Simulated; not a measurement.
KMg3AlSi3O10F2 — K-39 NMR of the central transition

Cell: a computed structure from the Materials Project (it need not be an observed phase).

```
CELL_PARAMETERS angstrom
5.29451 0.00000 0.00000
2.64425 4.58773 0.00000
0.84892 1.55219 10.00175
ATOMIC_POSITIONS crystal
K 0.00126 0.50604 0.98001
Mg 0.66030 0.66698 0.50603
Mg 0.33644 0.32707 0.50527
Mg 0.00086 0.00229 0.50504
Al 0.33362 0.90835 0.77506
Si 0.66726 0.24000 0.77909
Si 0.66824 0.09012 0.22776
Si 0.33417 0.75503 0.22792
O 0.98817 0.99131 0.83441
O 0.00075 0.94916 0.16889
O 0.33282 0.96719 0.60036
O 0.66631 0.29552 0.61266
O 0.66984 0.03912 0.38852
O 0.33369 0.69883 0.38863
O 0.43728 0.13120 0.83452
O 0.57753 0.54226 0.83389
O 0.50673 0.93585 0.17065
O 0.49396 0.44286 0.16828
F 0.00038 0.63596 0.59419
F 0.99040 0.37487 0.39882
```

Atom numbers follow the list; atoms alike are taken as one site, whose name carries the number of the first.

All values are calculated (DFT, r2SCAN, plane waves and PAW, scalar-relativistic, 500 eV cutoff, Γ-centred 5×5×3 k-points, Fermi–Dirac smearing 0.02 eV), not measured.

K-39 has I = 3/2 and Q = 60.30 mb (Pyykkö 2018); at 11.7 T its Larmor frequency is ν₀ = 23.3 MHz. Only the quadrupole interaction is simulated: positions count from each site's isotropic chemical shift, and J coupling is left out, as are shift anisotropy and dipolar coupling, which fast spinning averages.

Problem. What does the K-39 spectrum (fast magic-angle spinning) show for each site?

Solution. 

```csv
site,first shell,C_Q (MHz),η,P_Q (MHz),δ_QIS (ppm),breadth (kHz)
K,3 O at 2.70–2.71 Å; also 9 O at 3.21–3.36 Å,1.32,0.07,1.32,-80.3,4.09
```

δ_QIS = −(ν_Q²/30ν₀²)[I(I+1) − 3/4](1 + η²/3) × 10⁶ ppm with ν_Q = 3|C_Q|/[2I(2I−1)]; it falls as 1/B₀² in ppm, and the breadth as 1/B₀ in kHz.

At K V_zz stands upright on the plane through its three neighbours (within 2°).

The run behind this (20 atoms in its input) took 1.7 min of wall time on one thread of Intel Xeon 6975P-C (Granite Rapids). Launch command: `dft run input.yaml --threads 1 --pin off --max-ram 2560MiB --backend cpu --events-out ev --progress --plain --runs-dir out`. The host was shared, so the time is rough. The program was a development build.
